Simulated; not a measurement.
**Sensitivity of the gradients in InBiO3 to the input**

Cell: a structure deposited in the COD, taken as it stands.

Space group Pnma (No. 62); a = 5.9546, b = 8.3864, c = 5.6018 Å.

| site | Wyckoff | site symmetry | x | y | z |
| --- | --- | --- | --- | --- | --- |
| In | 4b | -1 | 0.0000 | 0.0000 | 0.5000 |
| Bi | 4c | .m. | 0.0600 | 0.7500 | 0.0086 |
| O9 | 8d | 1 | 0.1740 | 0.4410 | 0.1860 |
| O17 | 4c | .m. | 0.9420 | 0.7500 | 0.3790 |

One atom of each set is listed.

Reference run. All values are calculated (DFT, PBE, plane waves and PAW, scalar-relativistic, 420 eV cutoff, Γ-centred 4×3×5 k-points, Fermi–Dirac smearing 0.02 eV), not measured.

(1) The input is changed as follows: `kpoints.mp_grid.grid`: [4, 3, 5] → [3, 2, 3]; `scf.lower_state_search`: not typed → off. What happens to V_zz (10²¹ V/m²) and η?

## Answers

(1) 

```
site  V_zz reference  η reference  V_zz changed  η changed
  In          -12.10         0.35        -12.10       0.35
  Bi           18.29         0.88         18.29       0.88
  O9            4.39         0.94          4.40       0.94
 O17           -3.38         0.09         -3.38       0.10
```

No V_zz moves by more than 0.01. SCF iterations: 6 and 6. In the changed run the k-mesh is coarser than the standard one, yet the gradients stay close to the reference.

On the reference run: At this cell the principal stresses reach 7 GPa in size with PBE, which can matter for small gradients. The largest force is 1.5 eV/Å, so the atoms aren't at the calculated equilibrium and relaxing them would move these values. Spin–orbit coupling is left out, which by the program's warning shifts gradients at and beside heavy atoms such as Bi by some per cent, and by up to a factor of two.

Run times: of two timed runs behind this (inputs of 20 atoms), the shorter needed 28 s of wall time and the longer 58 s, on one thread of Arm Neoverse V1. Launch command: `dft run input.yaml --threads 1 --pin off --max-ram 3072MiB --backend cpu --events-out ev --progress --plain --runs-dir out`. The hosts were shared with other jobs. The program was a development build.
